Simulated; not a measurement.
# TaN: from pressures at one cell to lattice constants

```cif
data_structure
_symmetry_space_group_name_H-M 'P-6m2'
_symmetry_Int_Tables_number 187
_cell_length_a 2.9399
_cell_length_b 2.9399
_cell_length_c 2.8902
_cell_angle_alpha 90.000
_cell_angle_beta 90.000
_cell_angle_gamma 120.000
_cell_volume 21.63
loop_
_atom_site_label
_atom_site_type_symbol
_atom_site_symmetry_multiplicity
_atom_site_Wyckoff_symbol
_atom_site_fract_x
_atom_site_fract_y
_atom_site_fract_z
_atom_site_occupancy
Ta1 Ta 1 b 0.00000 0.00000 0.50000 1
N1 N 1 e 0.66667 0.33333 0.00000 1
```

The runs use the primitive cell with vectors (2.940, 0.000, 0.000), (-1.470, 2.546, 0.000), (0.000, 0.000, 2.890) Å, to which the k mesh refers.

Structure from Materials Project entry mp-1459 (possibly hypothetical), not relaxed further.

No spin–orbit coupling, which matters for the heavy atoms here.

All-electron LAPW, scalar-relativistic.

Settings: a Γ-centred 13×13×11 k mesh, Fermi–Dirac smearing of 0.05 eV, basis error target 1 meV/atom, no spin polarisation.

With r²SCAN, a Birch–Murnaghan fit over five volumes gives V0 = 10.77 Å³/atom, B0 = 356.9 GPa and B0′ = 4.26. At the listed cell (10.82 Å³/atom) the functionals give these pressures:

```tsv
functional	P (GPa)
r²SCAN	-1.53
LDA	-12.78
PBEsol	-6.10
PBE	3.47
```

Task: Taking the stiffness at this cell, B = B0 + B0′P = 350.4 GPa, to hold for all functionals, estimate each one's zero-pressure volume for this shape.

Result: Murnaghan's form from the cell, V0 = V (1 − B0′P/B)^(−1/B0′), gives LDA 10.46, PBEsol 10.64, PBE 10.93 Å³/atom, against 10.77 for r²SCAN; in length, LDA -1.0 %, PBEsol -0.4 %, PBE +0.5 % from r²SCAN. Each functional's own stiffness differs, by 20 to 30 % at times, and the shifts of volume are uncertain by as much.

Task: A second LDA run at V/V(cell) = 1.04 gives -24.4 GPa. Use both LDA points to improve its estimate.

Result: The mean modulus over that step is −ΔP/Δln V = 295 GPa. A Murnaghan curve with the same B0′ through both points has B0 = 375 GPa and V0 = 10.43 Å³/atom, which replaces the first estimate of 10.46.

Task: A second PBEsol run at V/V(cell) = 0.96 gives 8.79 GPa. Use both PBEsol points to improve its estimate.

Result: The mean modulus over that step is −ΔP/Δln V = 365 GPa. A Murnaghan curve with the same B0′ through both points has B0 = 360 GPa and V0 = 10.63 Å³/atom, which confirms the first estimate of 10.64.

Task: A second PBE run at V/V(cell) = 0.96 gives 19.04 GPa. Use both PBE points to improve its estimate.

Result: The mean modulus over that step is −ΔP/Δln V = 381 GPa. A Murnaghan curve with the same B0′ through both points has B0 = 334 GPa and V0 = 10.93 Å³/atom, which confirms the first estimate of 10.93.

Run times: 11 timed runs behind this (inputs of 2 atoms) needed 51 s to 2 min of wall time each (median 56 s), on one thread of Arm Neoverse V1 (where recorded). Some hosts were shared, so the times are rough. The program was a development build.
